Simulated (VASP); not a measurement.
**TiO in VASP: convergence with PREC**

Crystal: TiO.

```
CELL_PARAMETERS angstrom
3.03100 0.00000 0.00000
-1.51550 2.62492 0.00000
0.00000 0.00000 3.23770
ATOMIC_POSITIONS crystal
Ti 0.66752 0.33003 0.00160
O 0.00136 0.00247 0.50112
```

The cell isn't the ideal one: atoms moved at random, drawn with an rms of 0.02 Å.

* Program: VASP 6.6.1
* Task: single point
* Functional: PBEsol
* Potentials or basis: VASP PAW PBE potentials, release 64 (Ti_sv, O_s)
* Cutoff: 400 eV
* k mesh: 7 × 7 × 6
* Occupations: gaussian, width 0.02 eV
* Spin: no spin polarisation

These are the settings of the first run; the series varies PREC, with any setting tied to it.

Hardware: 1 thread of AMD EPYC 9R45 96-Core Processor (Zen 5), on a shared host.

```tsv
PREC	energy less the tightest run, at zero smearing (meV/atom)	pressure (GPa)	SCF cycles	CPU time (s)	peak memory (GiB)
Low	-0.75	-40.71	20	14	0.11
Medium	-0.01	-40.74	20	14	0.11
Single	0.01	-40.70	20	27	0.11
Normal	-0.02	-40.76	20	14	0.11
High	0.00	-40.75	20	28	0.11
Accurate	0.00	-40.76	20	26	0.12
```

Against the tightest run, the energy stays within 1 meV/atom from Low on; the pressure stays within 0.1 GPa from Low on. The tightest run that finished is the yardstick and may itself not be fully converged.

Caveat, for the tightest run too: the cell as given lies far from equilibrium; the potentials were made for another functional, which shifts forces and pressure.
